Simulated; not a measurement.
## Pd3Au, space group Pm-3m: a comparison of functionals at one structure

Run with an electronic-structure code, Python API.

`run_xc.py`
```python
"""One structure of Pd3Au under several functionals."""

import dft as az
from tabulate import tabulate

ECUT = 450
FILLING = "fermi_dirac"
SMEARING_WIDTH = 0.1

lattice = az.Lattice.of(
    [3.96767809, 0.0, 0.0],
    [0.0, 3.96767809, 0.0],
    [0.0, 0.0, 3.96767809],
)
sites = [
    ("Pd", [0.5, 0.5, 0.0]),
    ("Pd", [0.5, 0.0, 0.5]),
    ("Pd", [0.0, 0.5, 0.5]),
    ("Au", [0.0, 0.0, 0.0]),
]
pd3au = az.Crystal(lattice=lattice)
for symbol, position in sites:
    pd3au = pd3au.atom(symbol, position)

calc = (
    pd3au.calculation()
    .basis(ECUT)  # cutoff of the orbital basis
    .kpoints(5)
    .occupations(FILLING, width=SMEARING_WIDTH)
)

rows = []
for value in ["rpbe", "lda", "revpbe", "pbesol", "blyp"]:
    r = calc.functional(value).run(threads=1, pin="off").report
    rows.append((value, r["free_energy_ev"] / len(r["lattice"]["sites"]), r["n_iterations"], r["n_kpoints"]))

print(tabulate(rows, headers=["functional", "F/atom (eV)", "iterations", "k-points"], floatfmt=".4f", tablefmt="grid"))
```

Output of `python run_xc.py`:
```text
+--------------+---------------+--------------+------------+
| functional   |   F/atom (eV) |   iterations |   k-points |
+==============+===============+==============+============+
| rpbe         |    -8526.3547 |            7 |         10 |
+--------------+---------------+--------------+------------+
| lda          |    -8349.7148 |            7 |         10 |
+--------------+---------------+--------------+------------+
| revpbe       |    -8523.6704 |            7 |         10 |
+--------------+---------------+--------------+------------+
| pbesol       |    -8431.8228 |            7 |         10 |
+--------------+---------------+--------------+------------+
| blyp         |    -8534.7079 |            7 |         10 |
+--------------+---------------+--------------+------------+
```

Reading the output:
- Spin is left out of this run.
- BLYP and dispersion corrections can be off by several per cent in the lattices of metals, and by several GPa in the pressure at a fixed cell.
- The mesh is modest for a metal, so energies can be off by several to tens of meV an atom and pressures by half a GPa or more; differences at equal mesh fare better.
- Spin-orbit coupling, which matters for elements this heavy, is left out.
- This cell is a computed structure, which may not be the phase found in nature.
- Total energies of different functionals can't be compared; pressures, moments and gaps at this one structure can.
- Run time: 7.4 s on 1 thread of Arm Neoverse V2, on a shared host, peak memory 0.38 GiB.

(Lines on the test bed's own set-up are left out of the output.)
